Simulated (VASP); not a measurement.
# AlO2 (P1) in VASP: reference runs

How does AlO2 come out in PBE? The cell is run as given.

Everything below comes from runs of VASP 6.6.1. Logs are shortened: lines on timing, memory, paths and dates and some standing lists are left out, and cuts for length are marked.

## (1) The cell of the first run

The typed cell holds 6 atoms: a = 5.604 Å, b = 5.604 Å, c = 3.647 Å, α = 90.00°, β = 90.00°, γ = 149.20°.

The cell comes from a database or a generator and needn't be the stable form of this composition.

## (2) Single point, PBE (atom 6 moved 0.30 Å)

Input file INCAR:

```
  PREC = Accurate
  ENCUT = 520
  EDIFF = 1E-7
  ISMEAR = -1
  SIGMA = 0.05
  LREAL = False
  LASPH = True
  NELM = 100
  ALGO = Normal
  ISIF = 2
  LWAVE = False
  LCHARG = True
  GGA = PE
  LELF = True
  LVHAR = True
  NBANDS = 24
```

Input file KPOINTS:

```
Automatic mesh
0
Gamma
  9 9 7
```

Input file POSCAR:

```
AlO2
1.0
    1.4881620000     -5.4028330000      0.0000000000
    1.4881620000      5.4028330000      0.0000000000
    0.0000000000      0.0000000000      3.6466120000
Al O
2 4
Direct
    0.3279273600      0.6699048400      0.2607522500
    0.6641933600      0.3336388400      0.7607522500
    0.7018763600      0.2959558400      0.2607522500
    0.2902443600      0.7075878400      0.7607522500
    0.9349883600      0.0628438400      0.2607522500
    0.0807702100      0.9300688200      0.6962387700
```

Potentials or basis: VASP PAW PBE potentials, release 64 (Al, O).

Started as:

```console
$ cat potpaw_PBE.64/Al/POTCAR potpaw_PBE.64/O/POTCAR > POTCAR
$ mpirun -np 1 vasp_std > vasp.out
```

OUTCAR:

```text
PREC = Accurate
   ENCUT = 520
   EDIFF = 1E-7
   ISMEAR = -1
   LREAL = False
   LASPH = True
   NELM = 100
   ISIF = 2
   GGA = PE

 ion  position               nearest neighbor table
   1  0.328  0.670  0.261-   4 1.87   4 1.87   5 1.88   5 1.88   3 2.02   3 2.02   2 2.94   2 2.94
                             2 2.94   2 2.94
   2  0.664  0.334  0.761-   6 1.78   6 1.81   3 1.87   3 1.87   4 2.02   4 2.02   1 2.94   1 2.94
                             1 2.94   1 2.94
   3  0.702  0.296  0.261-   2 1.87   2 1.87   1 2.02   1 2.02
   4  0.290  0.708  0.761-   1 1.87   1 1.87   2 2.02   2 2.02
   5  0.935  0.063  0.261-   1 1.88   1 1.88
   6  0.081  0.930  0.696-   2 1.78   2 1.81

  LATTYP: Found a base centered orthorhombic cell.
 ALAT       =     2.9763240000
 B/A-ratio  =     3.6305408954
 C/A-ratio  =     1.2252066643

  Lattice vectors:

 A1 = (   1.4881620000,  -5.4028330000,   0.0000000000)
 A2 = (   1.4881620000,   5.4028330000,   0.0000000000)
 A3 = (   0.0000000000,   0.0000000000,   3.6466120000)

Analysis of symmetry for initial positions (statically):
=====================================================================
 Subroutine PRICEL returns:
 Original cell was already a primitive cell.

 Routine SETGRP: Setting up the symmetry group for a
 base centered orthorhombic supercell.

 Subroutine GETGRP returns: Found  1 space group operations
 (whereof  1 operations were pure point group operations)
 out of a pool of  8 trial point group operations.

The static configuration has the point symmetry C_1 .

Analysis of symmetry for dynamics (positions and initial velocities):
=====================================================================
 Subroutine PRICEL returns:
 Original cell was already a primitive cell.

 Routine SETGRP: Setting up the symmetry group for a
 base centered orthorhombic supercell.

 Subroutine GETGRP returns: Found  1 space group operations
 (whereof  1 operations were pure point group operations)
 out of a pool of  8 trial point group operations.

The dynamic configuration has the point symmetry C_1 .

 Subroutine INISYM returns: Found  1 space group operations
 (whereof  1 operations are pure point group operations),
 and found     1 'primitive' translations

----------------------------------------------------------------------------------------

                                     Primitive cell

  volume of cell :      58.6396

  direct lattice vectors                    reciprocal lattice vectors
     1.488162000 -5.402833000  0.000000000     0.335984926 -0.092544041  0.000000000
     1.488162000  5.402833000  0.000000000     0.335984926  0.092544041  0.000000000
     0.000000000  0.000000000  3.646612000     0.000000000  0.000000000  0.274227146

  length of vectors
     5.604036988  5.604036988  3.646612000     0.348497160  0.348497160  0.274227146

  position of ions in fractional coordinates (direct lattice)
     0.327927360  0.669904840  0.260752250
     0.664193360  0.333638840  0.760752250
     0.701876360  0.295955840  0.260752250
     0.290244360  0.707587840  0.760752250
     0.934988360  0.062843840  0.260752250
     0.080770210  0.930068820  0.696238770

  ion indices of the primitive-cell ions
   primitive index   ion index
                 1           1
                 2           2
                 3           3
                 4           4
                 5           5
                 6           6

----------------------------------------------------------------------------------------

 KPOINTS: Automatic mesh

Automatic generation of k-mesh.
 Grid dimensions read from file:
 generate k-points for:    9    9    7

 Generating k-lattice:

  Cartesian coordinates                     Fractional coordinates (reciprocal lattice)
     0.037331658 -0.010282671  0.000000000     0.111111111  0.000000000  0.000000000
     0.037331658  0.010282671  0.000000000     0.000000000  0.111111111  0.000000000
     0.000000000  0.000000000  0.039175307     0.000000000  0.000000000  0.142857143

  Length of vectors
     0.038721907  0.038721907  0.039175307

  Shift w.r.t. Gamma in fractional coordinates (k-lattice)
     0.000000000  0.000000000  0.000000000

 Subroutine IBZKPT returns following result:
 ===========================================

 Found    284 irreducible k-points:

 Following reciprocal coordinates:
            Coordinates               Weight
  0.000000  0.000000  0.000000      1.000000
  0.111111  0.000000  0.000000      2.000000
  0.000000  0.111111  0.000000      2.000000
  0.222222  0.000000  0.000000      2.000000
  0.000000  0.222222  0.000000      2.000000
  0.333333  0.000000  0.000000      2.000000
[... 16 lines left out ...]
 -0.111111  0.111111  0.000000      2.000000
  0.222222  0.222222  0.000000      2.000000
 [... further k-points ...]
   k-points           NKPTS =    284   k-points in BZ     NKDIM =    284   number of bands    NBANDS=     24
   number of dos      NEDOS =    301   number of ions     NIONS =      6
   total plane-waves  NPLWV =  49392
   dimension x,y,z NGX =    42 NGY =   42 NGZ =   28
   dimension x,y,z NGXF=    84 NGYF=   84 NGZF=   56
   ions per type =               2   4
   NGX,Y,Z   is equivalent  to a cutoff of  12.46, 12.46, 12.76 a.u.
   NGXF,Y,Z  is equivalent  to a cutoff of  24.92, 24.92, 25.53 a.u.
 SYSTEM =  unknown system
   PREC   = accura    normal or accurate (medium, high low for compatibility)
   ISTART =      0    job   : 0-new  1-cont  2-samecut
   ICHARG =      2    charge: 1-file 2-atom 10-const
   ISPIN  =      1    spin polarized calculation?
   LNONCOLLINEAR =      F non collinear calculations
   LSORBIT =      F    spin-orbit coupling
   LASPH  =      T    aspherical Exc in radial PAW
   ENCUT  =  520.0 eV  38.22 Ry    6.18 a.u.  10.42 10.42  6.78*2*pi/ulx,y,z
   NELM   =    100;   NELMIN=  2; NELMDL= -5     # of ELM steps
   EDIFF  = 0.1E-06   stopping-criterion for ELM
   LREAL  =      F    real-space projection
   EDIFFG = 0.1E-05   stopping-criterion for IOM
   NSW    =      0    number of steps for IOM
   IBRION =     -1    ionic relax: 0-MD 1-quasi-New 2-CG
   NFREE  =      0    steps in history (QN), initial steepest desc. (CG)
   ISIF   =      2    stress and relaxation
   ISYM   =      2    0-nonsym 1-usesym 2-fastsym
   POTIM  = 0.5000    time-step for ionic-motion
   TEBEG  =    0.0;   TEEND  =   0.0 temperature during run
   PSTRESS=    0.0 pullay stress
   NELECT =      30.0000    total number of electrons
   NUPDOWN=      -1.0000    fix difference up-down
   EMIN   =  10.00;   EMAX   =-10.00  energy-range for DOS
   EFERMI =   0.00;   METHOD = LEGACY
   ISMEAR =    -1;   SIGMA  =   0.05  broadening in eV -4-tet -1-fermi 0-gaus
   EFERMI_NEDOS =   21; number of points for ismear=-14 and -15
   IALGO  =     38    algorithm
   IMIX   =      4    mixing-type and parameters
     AMIX     =   0.40;   BMIX     =  1.00
     AMIX_MAG =   1.60;   BMIX_MAG =  1.00
  volume/ion in A,a.u.               =       9.77        65.95
  Fermi-wavevector in a.u.,A,eV,Ry     =   1.309337  2.474288 23.325334  1.714364
  Thomas-Fermi vector in A             =   2.439943
   LORBIT       =      0    0 simple, 1 ext, 2 COOP (PROOUT), +10 PAW based schemes
   GGA     = PE    functional components
   LHFCALC =     F    Hartree Fock is set to
   AEXX    =    0.0000 exact exchange contribution
   IVDW    =     0    specifies the selected vdW correction
   LEPSILON=     F    determine dielectric tensor
   LRPA    =     F    only Hartree local field effects (RPA)
 non-spin polarized calculation
  energy-cutoff  :      520.00
  volume of cell :       58.64
 maximum number of plane-waves:      1600
 NGX is ok and might be reduce to    42
   NGX = 21   NGY = 21   NGZ = 13

 number of electron      30.0000003 magnetization

 Free energy of the ion-electron system (eV)
  ---------------------------------------------------
  ext. energy  EPLUGINS =         0.00000000
  ---------------------------------------------------
  free energy    TOTEN  =       -39.36702455 eV

  energy without entropy =      -39.32666942  energy(sigma->0) =      -39.34684699

 E-fermi :   3.9541     XC(G=0): -10.7437

 val. band max:        3.9539815809   @ k =   0.4444  -0.2222   0.1429
 cond. band min:       3.9546318897   @ k =   0.1111   0.3333  -0.4286
 fundamental gap:      0.0006503089
 Fermi energy:         3.9541149279

 k-point     1 :       0.0000    0.0000    0.0000
  band No.  band energies     occupation
      1     -15.6235      2.00000
      2     -13.2441      2.00000
      3     -12.8498      2.00000
      4     -12.5501      2.00000
      5      -2.1200      2.00000
      6      -0.4279      2.00000
[... 16 lines left out ...]
     23      18.5138      0.00000
     24      19.0850      0.00000

 k-point     2 :       0.1111    0.0000    0.0000
  band No.  band energies     occupation
      1     -15.5150      2.00000
      2     -13.2540      2.00000
      3     -12.7717      2.00000
      4     -12.5888      2.00000
      5      -1.9982      2.00000
      6      -0.5124      2.00000
[... 16 lines left out ...]
     23      18.1494      0.00000
     24      18.5974      0.00000

 k-point     3 :       0.0000    0.1111    0.0000
  band No.  band energies     occupation
      1     -15.5151      2.00000
      2     -13.2519      2.00000
      3     -12.7744      2.00000
      4     -12.5882      2.00000
      5      -1.9982      2.00000
      6      -0.5164      2.00000
[... 16 lines left out ...]
     23      18.1632      0.00000
     24      18.5945      0.00000
[... 514 lines left out ...]
 k-point    23 :      -0.1111    0.1111    0.0000
  band No.  band energies     occupation
      1     -15.6070      2.00000
      2     -13.3797      2.00000
      3     -12.7387      2.00000
      4     -12.5397      2.00000
      5      -2.1124      2.00000
      6      -0.5583      2.00000
[... 16 lines left out ...]
     23      18.6192      0.00000
     24      19.0987      0.00000

 k-point    24 :       0.2222    0.2222    0.0000
  band No.  band energies     occupation
      1     -14.2592      2.00000
      2     -13.4663      2.00000
      3     -13.0843      2.00000
      4     -12.3017      2.00000
      5      -1.5127      2.00000
      6      -0.9786      2.00000
[... 16 lines left out ...]
     23      17.5956      0.00000
     24      18.2306      0.00000

 [... further k-points ...]

------------------------ aborting loop because EDIFF is reached ----------------------------------------

  FORCE on cell =-STRESS in cart. coord.  units (eV):
  Direction    XX          YY          ZZ          XY          YZ          ZX
  --------------------------------------------------------------------------------------
  -------------------------------------------------------------------------------------
  Total        1.8545033      0.7595541      1.0539169     -0.3828227      2.2939841      0.0359462
  in kB       50.6695321     20.7528616     28.7955674    -10.4596449     62.6772146      0.9821382
  external PRESSURE =      33.4059870 kB  Pullay stress =       0.0000000 kB

 VOLUME and BASIS-vectors are now :
 -----------------------------------------------------------------------------
  energy-cutoff  :      520.00
  volume of cell :       58.64
      direct lattice vectors                 reciprocal lattice vectors
     1.488162000 -5.402833000  0.000000000     0.335984926 -0.092544041  0.000000000
     1.488162000  5.402833000  0.000000000     0.335984926  0.092544041  0.000000000
     0.000000000  0.000000000  3.646612000     0.000000000  0.000000000  0.274227146

 POSITION                                       TOTAL-FORCE (eV/Angst)
 -----------------------------------------------------------------------------------
      1.48494      1.84765      0.95086         0.002077     -0.337150      0.218341
      1.48494     -1.78593      2.77417         0.378190     -0.522926     -0.223995
      1.48494     -2.19312      0.95086         0.011135     -0.610877     -0.763082
      1.48494      2.25484      2.77417        -0.004457     -0.361247      0.231112
      1.48494     -4.71205      0.95086         0.032467     -0.077517      0.447085
      1.50429      4.58862      2.53891        -0.419413      1.909717      0.090540
 -----------------------------------------------------------------------------------
    total drift:                               -0.000017      0.000330      0.000117

  FREE ENERGIE OF THE ION-ELECTRON SYSTEM (eV)
  ---------------------------------------------------
  free  energy   TOTEN  =       -39.3670245529 eV

  energy  without entropy=      -39.3266694197  energy(sigma->0) =      -39.34684699
```

It took 7.3 min on 1 thread of Intel Xeon 6975P-C (Granite Rapids), shared host; peak memory 0.42 GiB.

Results:

* Free energy: -39.3670 eV
* Pressure: 3.3 GPa
* Largest force: 1.957 eV/Å
* Band gap on the k mesh: none (metal or under the smearing width)

Forces on the atoms (eV/Å):
```
Al   0.002 -0.337  0.218
Al   0.378 -0.523 -0.224
O    0.011 -0.611 -0.763
O   -0.004 -0.361  0.231
O    0.032 -0.078  0.447
O   -0.419  1.910  0.091
```

Caveat: forces of over 1 eV/Å show positions far from the minimum, so gaps and moduli don't describe the material at rest.
